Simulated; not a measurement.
# YSe: what a set of calculations says

Plane-wave DFT with scalar-relativistic PAW potentials. The crystal relaxes under PBE to Fm-3m with a = 5.770 Å, 24.01 Å³/atom. No spin polarisation.

```
CELL_PARAMETERS angstrom
0.00000 2.88480 2.88480
2.88480 0.00000 2.88480
2.88480 2.88480 0.00000
ATOMIC_POSITIONS crystal
Y 0.00000 0.00000 0.00000
Se 0.50000 0.50000 0.50000
```

Each line comes from a run of its own, at the level named and at that level's relaxed cell.

- Compression. PBEsol: B0 = 87 GPa, B' = 4.4.
- Elasticity. PBEsol: B = 86, G = 37, E = 97 GPa, ν = 0.31 (Hill); the softest strain has 17 GPa, and in a metal so soft a constant, and with it G and E, hangs on mesh and smearing.
- Under pressure. PBEsol: at 40 GPa the volume is 77.1 % of its rest value, relaxed within the start's symmetry (group found there: Fm-3m).

All values are for 0 K without zero-point motion.

Spin polarisation was left out, and a magnetic state may lie lower.

Time and hardware: 16 of the runs behind this (inputs of 2 atoms) took 3.1 s to 1.7 min of wall time each (median 8.4 s), on one thread of Arm Neoverse V1 or Intel Xeon Platinum 8375C (Ice Lake), where recorded. Some hosts were shared, and the program was a development build.
